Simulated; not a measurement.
# Step by step: LaZn, relaxation of cell and atoms

These are results of DFT, PBE, all-electron LAPW, scalar-relativistic, not measurements.

Command: `dft run input.yaml --threads 1 --pin off --max-ram 2048MiB --backend cpu --events-out ev --progress --plain --runs-dir out` The run took 35 s on 1 thread of Arm Neoverse V1 (shared host).

```yaml
crystal:
  lattice:
    - [3.6734479077, 0.0, 0.0]
    - [0.0, 3.6734479077, 0.0]
    - [0.0, 0.0, 3.6734479077]
  atoms:
    - { symbol: La, position: [0.5, 0.5, 0.5] }
    - { symbol: Zn, position: [0.0, 0.0, 0.0] }
kpoints:
  mp_grid: { grid: [9, 9, 9] }
scf:
  occupations: { method: fermi_dirac, width: 0.05 }
hamiltonian:
  xc: pbe
  pseudopotentials: { kind: all_electron, lapw: { basis_error: 0.001 } }
output:
  forces: true
  stress: true
relax:
  f_tol: 0.005
  max_steps: 80
  cell: {}
```

No spin–orbit coupling, which matters for the heavy atoms here.

The geometry is COD entry 9008827, unchecked; take it as a test cell. The listed cell was then made from it by scaling, straining or moving an atom.

Each frame lists the cell vectors (Å), then Cartesian positions (Å); symmetry keeps all forces zero. Free energies count from the first step, -279981.8072 eV.

The walk took 5 evaluations in all; steps that aren't listed are left out.

Step 1: E = 0.0 meV, P = 4.09 GPa

```
cell 3.6734 0.0000 0.0000 0.0000 3.6734 0.0000 0.0000 0.0000 3.6734
La    1.8367    1.8367    1.8367
Zn    0.0000    0.0000    0.0000
```

Step 2:

```
cell 3.7880 0.0000 0.0000 0.0000 3.7880 0.0000 0.0000 0.0000 3.7880
La    1.8940    1.8940    1.8940
Zn    0.0000    0.0000    0.0000
```

Q: Give the energy, pressure of step 2.

A: E = -44.8 meV, P = -0.74 GPa
```
La    1.8940    1.8940    1.8940
Zn    0.0000    0.0000    0.0000
```

Q: How does the relaxation end?

A: It converges, with a = 3.767 Å, b = 3.767 Å, c = 3.767 Å, α = 90.00°, β = 90.00°, γ = 90.00° (conventional cell, space group Pm-3m). The last solve (on a basis chosen afresh for the final cell, so its energy is not quite comparable) gives E = -46.8 meV, P = 0.00 GPa:
```
cell 3.7673 0.0000 0.0000 0.0000 3.7673 0.0000 0.0000 0.0000 3.7673
La    1.8837    1.8837    1.8837
Zn    0.0000    0.0000    0.0000
```
